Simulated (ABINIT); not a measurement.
TiRh:

```
Rh Ti
1.0
     3.11520    0.00000    0.00000
     0.00000    3.11520    0.00000
     0.00000    0.00000    3.11520
Rh Ti
1 1
Direct
  0.00000 0.00000 0.00000
  0.50000 0.50000 0.50000
```

The cell comes from a database or a generator and needn't be the stable form of this composition.

- Program: ABINIT 10.8.3 (patched build)
- Task: single point
- Functional: PBEsol
- Potentials or basis: PseudoDojo NC SR PBEsol v0.4.1 standard
- Cutoff: 1197 eV
- k mesh: 9 × 9 × 9
- Occupations: fermi-dirac, width 0.05 eV
- Spin: no spin polarisation

On this cell: pressure -7.9 GPa; largest force zero by symmetry; band gap on the k mesh none (metal or under the smearing width).

The same run follows on a disturbed copy (atoms moved at random, drawn with an rms of 0.05 Å):

```
Rh Ti
1.0
     3.11520    0.00000    0.00000
     0.00000    3.11520    0.00000
     0.00000    0.00000    3.11520
Rh Ti
1 1
Direct
  0.99062 0.00905 0.01545
  0.50750 0.49738 0.48607
```

Q: What changes?

A: The energy (extrapolated to zero smearing) moves by +11.2 meV/atom; pressure -7.3 GPa; largest force 0.403 eV/Å; band gap on the k mesh none (metal or under the smearing width).

Forces on the atoms (eV/Å):
```
Rh   0.191 -0.132 -0.329
Ti  -0.191  0.132  0.329
```

Stress tensor (GPa, compression positive):
```
-7.15 -0.06 -0.15
-0.06 -7.03  0.10
-0.15  0.10 -7.63
```

Cost: of two timed runs behind this (PBEsol single point; inputs of 2 atoms), the shorter took 80 s of wall time and the longer 15 min, on one thread of Arm Neoverse V1. Launch command: `abinit run.abi > log 2>&1`. The hosts were shared with other jobs.
